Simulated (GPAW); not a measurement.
The system is NbW.

```
CELL_PARAMETERS angstrom
1.61743 -2.27363 0.00000
1.61743 2.27363 0.00000
0.00000 0.00000 4.59849
ATOMIC_POSITIONS crystal
W 0.50000 0.50000 0.50000
Nb 0.00000 0.00000 0.00000
```

The cell comes from a database or a generator and needn't be the stable form of this composition.

Base run:

- Program: GPAW 26.7.0
- Functional: PBEsol
- Potentials or basis: PAW data sets generated in the run's folder for this functional
- Cutoff: 600 eV
- Basis: pw
- k mesh: 8 × 8 × 5
- Occupations: fermi-dirac, width 0.05 eV
- Spin: no spin polarisation

Its results: pressure -6.9 GPa.

**Question.** The run is repeated on the same cell with these changes: functional from PBEsol to LDA; potentials or basis from PAW data sets generated in the run's folder for this functional to the program's PAW data sets (release 1.2.1) made for this functional. What comes out?

**Answer.** Pressure -11.9 GPa.

Not every run made on this cell is shown here.

Wall time of the runs with 2 atoms in the input: PBEsol band structure, 40 s; LDA band structure, 42 s. They ran on one thread of Arm Neoverse V2. Each time covers all that its run computed. The hosts were shared, so the times are rough.
